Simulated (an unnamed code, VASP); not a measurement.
# Al36N37 (start site: N_i (6-fold void)): VASP beside the unnamed code, part 3 of 3

Aim: how closely do two programs agree when they are given the same cell, functional and k mesh? The cell is taken from a series of runs on this material, whose earlier steps may have relaxed, scaled, displaced or heated it; both programs get it as it stands.

VASP 6.6.1 and the unnamed code.

So far. Step 6 (VASP: single point, PBEsol, pair 2): The run ends at a pressure of 8.58 GPa, with forces up to 0.24 eV/Å.

**9. VASP: single point, PBEsol, pair 3**

Level of this step: PBEsol, spin-polarised from a ferromagnetic start; plane waves and PAW (Al, N) (VASP).

The same cell, functional, mesh and smearing now go to VASP, with its own data sets.

Input file INCAR:

```
SYSTEM = Al36N37
PREC = Accurate
ENCUT = 520
EDIFF = 1E-06
NELM = 200
ISMEAR = -1
SIGMA = 0.01
LREAL = Auto
ALGO = Normal
GGA = PS
NELECT = 294
NBANDS = 200
ISPIN = 2
MAGMOM = 0 0 0 -0 0.01 0 -0 -0 -0 0 0 0 -0 0 -0 0 -0 0 0 0.01 -0 -0 -0 0 0.01 0 0 -0 0 -0 0 0 -0 0 0 0 0 0.01 0.01 0 0.01 0 -0 0 0 -0 0 0.01 0 -0 0 0.01 -0 0.14 0.13 -0 0 -0 0 0 0.01 0 -0 0 0 0.01 -0 0 -0 0.14 0.13 -0 0.89
LORBIT = 11
LWAVE = .FALSE.
LCHARG = .FALSE.
ISIF = 2
ISYM = 0
NUPDOWN = 2
LASPH = .TRUE.
GGA_COMPAT = .FALSE.
NCORE = 2
```

Input file POSCAR:

```
Al36N37
1.0
    9.3195655359      0.0000000860      0.0000000000
   -4.6597828424      8.0709804634      0.0000000000
    0.0000000000      0.0000000000      9.9564777190
Al N
36 37
Direct
    0.2239120239      0.1112140254      0.2490085959
    0.1129079337      0.2220844847      0.5025636054
    0.2235565703      0.1114460567      0.7501429257
    0.1118321995      0.2230834870      0.9999485374
    0.2206077703      0.4413538625      0.2529743097
    0.1142750910      0.5559071848      0.5038151719
    0.2252443286      0.4459978248      0.7520181060
    0.1121415031      0.5560215904      0.0004011925
    0.2226646797      0.7763908119      0.2486051910
    0.1126632612      0.8890509126      0.4983769986
    0.2231430800      0.7795988349      0.7503458890
    0.1117590250      0.8907115862      0.9992664045
    0.5586573006      0.1123995154      0.2486069257
    0.4460112263      0.2223959568      0.4983395736
    0.5554039916      0.1118669305      0.7503100019
    0.4442804102      0.2232087894      0.9992274007
    0.5626584435      0.4476027485      0.2492457189
    0.4459128096      0.5553646429      0.4977719752
    0.5569772826      0.4448810230      0.7456784675
    0.4543159963      0.5672914232      0.9982350847
    0.5572269865      0.7778357023      0.2502681042
    0.4446770173      0.8903608122      0.4970854793
    0.5538475685      0.7810867414      0.7426263273
    0.4423755515      0.8925936889      0.9979827814
    0.8936467022      0.1143767679      0.2529738676
    0.7791235037      0.2207469912      0.5038202968
    0.8889648079      0.1097306231      0.7520438116
    0.7789691296      0.2228342733      0.0003990358
    0.8974159118      0.4377302112      0.2575526708
    0.7808456880      0.5542075725      0.4969401539
    0.8893021709      0.4456838704      0.7522534836
    0.7771198437      0.5578725506      0.0089960706
    0.8876291834      0.7725466175      0.2493632677
    0.7796384712      0.8891075003      0.4977898003
    0.8900941953      0.7780138943      0.7457114959
    0.7675846393      0.8805086743      0.9983489146
    0.2234378277      0.1116185907      0.4395795464
    0.1130228995      0.2219912352      0.1909610055
    0.2228502495      0.1121290609      0.9406564240
    0.1123516841      0.2226086069      0.6925769263
    0.2220276315      0.4432399101      0.4432210958
    0.1151273240      0.5541168608      0.1913647521
    0.2252553391      0.4467976214      0.9419029852
    0.1132882532      0.5566482424      0.6934857312
    0.2222685698      0.7767287281      0.4390398002
    0.1119438859      0.8882224667      0.1901688184
    0.2206912992      0.7791264434      0.9408534862
    0.1134601173      0.8903106755      0.6877895148
    0.5583096673      0.1127532708      0.4390360645
    0.4469214128      0.2231923101      0.1901408953
    0.5558546208      0.1142579829      0.9408305383
    0.4446944475      0.2215301323      0.6877526034
    0.5572886462      0.4444340407      0.4409178341
    0.4378821813      0.5510834815      0.2002101150
    0.5508179389      0.4358703944      0.9317983923
    0.4454863306      0.5563450376      0.6875842282
    0.5560796223      0.7789212926      0.4411226391
    0.4458667174      0.8892025205      0.1896752245
    0.5458168425      0.7889875911      0.9260545783
    0.4428102036      0.8921845772      0.6851994196
    0.8917506443      0.1129704183      0.4432171847
    0.7809349132      0.2199760656      0.1913777493
    0.8880952638      0.1096345872      0.9419249848
    0.7783458849      0.2217129055      0.6934926766
    0.8937640231      0.4412591294      0.4469777094
    0.7910684155      0.5442724086      0.2075630487
    0.8891206449      0.4458304738      0.9426710684
    0.7796835376      0.5552965484      0.6873644754
    0.8906316126      0.7777923073      0.4409792234
    0.7839721838      0.8970959666      0.2002078616
    0.8990620146      0.7841023576      0.9318692096
    0.7785971422      0.8894777506      0.6876125872
    0.6694480305      0.6652823259      0.0737930028
```

Input file KPOINTS:

```
Points of the shifted mesh
1
Reciprocal
 0.2500000000  0.2500000000  0.2500000000 1
```

Potentials, in the order of the species: Al and N (PBE family, release 64).

Launch:

```console
$ mpirun -np 8 vasp_std
```

Numbers of over 12 decimals in the logs are rounded to 6 here.

Output:

```text
[... set-up lines as in an earlier step ...]
 entering main loop
       N       E                     dE             d eps       ncg     rms          rms(c)
DAV:   1     0.124411669809E+04    0.12441E+04   -0.13744E+05   800   0.134E+03
DAV:   2    -0.501209386820E+03   -0.17453E+04   -0.16727E+04   992   0.273E+02
DAV:   3    -0.636754882095E+03   -0.13555E+03   -0.13426E+03   960   0.791E+01
DAV:   4    -0.638903737365E+03   -0.21489E+01   -0.21414E+01   960   0.107E+01
DAV:   5    -0.638944860243E+03   -0.41123E-01   -0.41074E-01   976   0.143E+00BRMIX: very serious problems
 the old and the new charge density differ
 old charge density:   293.00000 new  294.00000
    0.502E+01
DAV:   6    -0.559267158289E+03    0.79678E+02   -0.31268E+02   928   0.327E+01    0.184E+01
DAV:   7    -0.558629685566E+03    0.63747E+00   -0.10613E+01   928   0.673E+00    0.122E+01
DAV:   8    -0.557990879693E+03    0.63881E+00   -0.12777E+00   944   0.307E+00    0.284E+00
DAV:   9    -0.557967711652E+03    0.23168E-01   -0.26002E-01   944   0.136E+00    0.122E+00
[...]
DAV:  15    -0.557977921490E+03   -0.38118E-05   -0.29259E-05   944   0.133E-02    0.146E-02
DAV:  16    -0.557977922520E+03   -0.10300E-05   -0.51017E-06   888   0.606E-03    0.658E-03
DAV:  17    -0.557977922557E+03   -0.37011E-07   -0.11956E-06   544   0.305E-03
   1 F= -.55797792E+03 E0= -.55797792E+03  d E =-.110773E-10  mag=     2.0000
```

Parts of OUTCAR (step 9):

```text
  FREE ENERGIE OF THE ION-ELECTRON SYSTEM (eV)
  ---------------------------------------------------
  free  energy   TOTEN  =      -557.9779225573 eV

  energy  without entropy=     -557.9779225573  energy(sigma->0) =     -557.97792256

 magnetization (x)
# of ion       s       p       d       tot
------------------------------------------
    1        0.000   0.000   0.000   0.000
    2        0.000   0.000   0.000   0.000
    3        0.000   0.000   0.000   0.000
    4       -0.000  -0.000   0.000  -0.000
    5        0.005   0.012   0.000   0.017
    6       -0.000   0.000   0.000   0.000
    7       -0.000  -0.000   0.000  -0.000
    8       -0.000  -0.000   0.000  -0.000
    9       -0.000  -0.000   0.000  -0.000
   10        0.000   0.000   0.000   0.001
   11        0.000  -0.000   0.000   0.000
   12        0.001   0.003   0.000   0.003
   13       -0.000  -0.000   0.000  -0.000
[...]
--------------------------------------------------
tot          0.082   1.414   0.000   1.497
```

The run ends at a pressure of 5.98 GPa, with forces up to 0.22 eV/Å.

**10. Side by side**

The two programs side by side:

| quantity | unnamed code | VASP | difference |
| --- | --- | --- | --- |
| total moment, fixed by the input (μB) | 2.00 | 2.00 | 0.00 |
| moment on N73 (μB) | 0.89 | 0.86 | +0.03 |
| moment on N54 (μB) | 0.14 | 0.14 | 0.00 |
| moment on N70 (μB) | 0.14 | 0.14 | +0.01 |
| moment on N71 (μB) | 0.13 | 0.12 | 0.00 |
| moment on N55 (μB) | 0.13 | 0.12 | 0.00 |

Forces on 7 of the 73 atoms, those with the largest forces and the largest differences (eV/Å; atoms numbered as in POSCAR):

| atom | unnamed code x, y, z | VASP x, y, z |
| --- | --- | --- |
| Al17 | 0.002, 0.089, -0.094 | 0.000, 0.089, -0.099 |
| Al21 | 0.046, -0.027, -0.091 | 0.050, -0.033, -0.094 |
| Al25 | 0.001, 0.073, 0.016 | 0.002, 0.076, 0.021 |
| Al29 | 0.090, -0.051, 0.028 | 0.101, -0.064, 0.029 |
| Al32 | 0.067, -0.044, -0.002 | 0.080, -0.052, -0.011 |
| Al33 | -0.074, -0.047, -0.095 | -0.076, -0.046, -0.096 |
| N73 | 0.001, -0.001, 0.192 | -0.005, 0.003, 0.222 |

The forces differ by 3.8 meV/Å r.m.s., which is 12.8 % of the r.m.s. force of 0.029 eV/Å (both taken over all components). The cell carries a charge of -1 e against a uniform background, so its pressure also hangs on how the neutralising background is counted, and in a defect's cell a gap may be the spacing between its levels.

**11. Results**

```
r.m.s. force difference (single point, PBEsol, pair 1)     : 23 meV/Å
r.m.s. force difference (single point, PBEsol, pair 2)     : 5.0 meV/Å
difference in moment on N73 (single point, PBEsol, pair 3) : 0.031 μB
```

What this shows: The r.m.s. force difference is 23 meV/Å (single point, PBEsol, pair 1), beyond the 12 meV/Å picked in this series as the mark of a large difference. What causes the difference of the single point, PBEsol, pair 1 pair stays open here. 5 further pairs of this series are not shown here. How closely two codes agree says nothing of how well the functional describes the real material.

[Lines on the potential files, build, host, timing and source positions are cut from VASP's logs without a mark.]

[Logs are printed without paths, hosts, clocks, repeated set-up lines and the standing remarks that a program may print on its own settings, such as how far it seeks lower states.]

[Hosts, paths, dates, database ids (printed as entryN), source tags and the programs' standing remarks are cut or masked in the printed files.]

[VASP runs that did not converge can be left out without a line of their own.]
